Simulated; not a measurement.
Relaxed sheet of SiS2, cell area A = 44.734 Å²:

```
CELL_PARAMETERS angstrom
5.87304 0.00000 0.00000
0.00000 7.61688 0.00000
0.00000 0.00000 32.14501
ATOMIC_POSITIONS crystal
S 0.18111 0.63699 0.45042
S 0.68111 0.86301 0.45042
S 0.20483 0.11361 0.45782
S 0.70483 0.38639 0.45782
Si 0.34321 0.86407 0.47595
Si 0.84321 0.63593 0.47595
Si 0.67344 0.36407 0.52405
Si 0.17344 0.13593 0.52405
S 0.81182 0.61361 0.54218
S 0.31182 0.88639 0.54218
S 0.83554 0.13699 0.54958
S 0.33554 0.36301 0.54958
```

Computed with DFT PBE+D3(BJ), scalar-relativistic, plane waves, PAW. Cutoff 420 eV; k points 4×4×1 on the computed 12-atom cell (Γ-centred); Gaussian smearing, width 0.02 eV; no spin polarisation. The sheet is isolated along c (Coulomb cut-off).

Under strain along y with x held, atoms relaxed, stress positive in compression; ΔE is the free energy at this smearing, of which the stress is the derivative:

```csv
strain (%),σxx (N/m),σyy (N/m),ΔE (meV/cell),thickness (Å)
-2,0.225,0.239,6.19,3.256
+2,-0.208,-0.218,6.57,3.110
```

Q: Which in-plane elastic constants follow from the stresses?

A: Central differences over Δε = 0.04 give C22 = 11.4 N/m from the stress along the strain and C12 = 10.8 N/m from the stress across it.

Q: Do the energies agree?

A: The second difference [ΔE(−ε) + ΔE(+ε)]/(A·ε²) = (6.19 + 6.57) meV/(44.734 Å² × 0.0004) × 16.02 N/m per eV/Å² = 11.4 N/m should equal C22 = 11.4 N/m; they differ by 0.0 %, so the two routes agree. The stress in compression and in tension differ in size because of the third-order constants.

Q: The unstrained thickness between the outer atoms is 3.187 Å. How does it respond?

A: d ln t/dε = (3.110 − 3.256)/(3.187 × 0.04) = -1.15: the sheet thins as it is stretched, as its bonds turn towards the plane.

Wall times with 12 atoms in the input, where recorded: PBE+D3(BJ) cell relaxation (2 runs), 48 to 93 s each; PBE+D3(BJ) relaxation (3 runs), 72 s to 2 min each. They ran on 2 threads (processor not recorded). Launch command: `dft run input.yaml --threads 2 --pin off --max-ram 6144MiB --backend cpu --events-out ev --progress --plain --runs-dir out`. Each time covers all that its run computed. The program was a development build.
